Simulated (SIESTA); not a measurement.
Crystal: Ac.

```
CELL_PARAMETERS angstrom
0.00000 2.65550 2.65550
2.65550 0.00000 2.65550
2.65550 2.65550 0.00000
ATOMIC_POSITIONS crystal
Ac 0.00000 0.00000 0.00000
```

| Item | Value |
| --- | --- |
| Program | SIESTA 5.4.2 |
| Task | relaxation of cell and atoms |
| Functional | optB88-vdW |
| Potentials or basis | unnamed-code NC actinides (PBE files) |
| Basis | DZP (energy shift 0.003 Ry; two zetas on semicore shells) |
| Grid cutoff | 800 Ry |
| Energy shift | 0.003 Ry |
| k mesh | 9 × 9 × 9 |
| Occupations | fermi-dirac, width 0.05 eV |
| Spin | no spin polarisation |

At the start: pressure 15.5 GPa; volume 37.45 Å³/atom.

Q: How do energy, volume and symmetry change on relaxing?

A: Over 10 steps the energy falls by 210.5 meV/atom and the volume is 45.46 Å³/atom (+21.4 %); space group Fm-3m (No. 225, to 0.05 Å).

Step by step:
```tsv
step	energy change (eV)	largest force (eV/Å)	pressure (GPa)	volume (Å³)
1	0.0000	0.0000	15.46	37.45
2	-0.2086	0.0000	4.32	43.72
3	-0.2154	0.0000	-3.29	47.13
4	-0.2107	0.0000	0.82	45.57
5	-0.2140	0.0000	2.51	45.87
6	-0.2105	0.0000	-0.29	45.42
7	-0.2105	0.0000	0.05	45.47
8	-0.2105	0.0000	-0.04	45.45
9	-0.2105	0.0000	0.04	45.46
10	-0.2105	0.0000	0.02	45.46
```

Final structure:
```
Ac
1.0
    -0.00002    2.83270    2.83270
     2.83270   -0.00002    2.83270
     2.83270    2.83270   -0.00002
Ac
1
Direct
  0.00000 0.00000 0.00000
```

Caveat: short orbitals over semicore shells can move pressures by several GPa; the volume moved by over 15 %; the potentials were made for another functional, which shifts forces and pressure; the basis of atomic orbitals isn't converged, which shifts pressures, moduli and gaps.

Run time: the optB88-vdW cell relaxation behind this needed 9.4 min of wall time on one thread of Arm Neoverse V2. The host was shared with other jobs, which can slow a run.
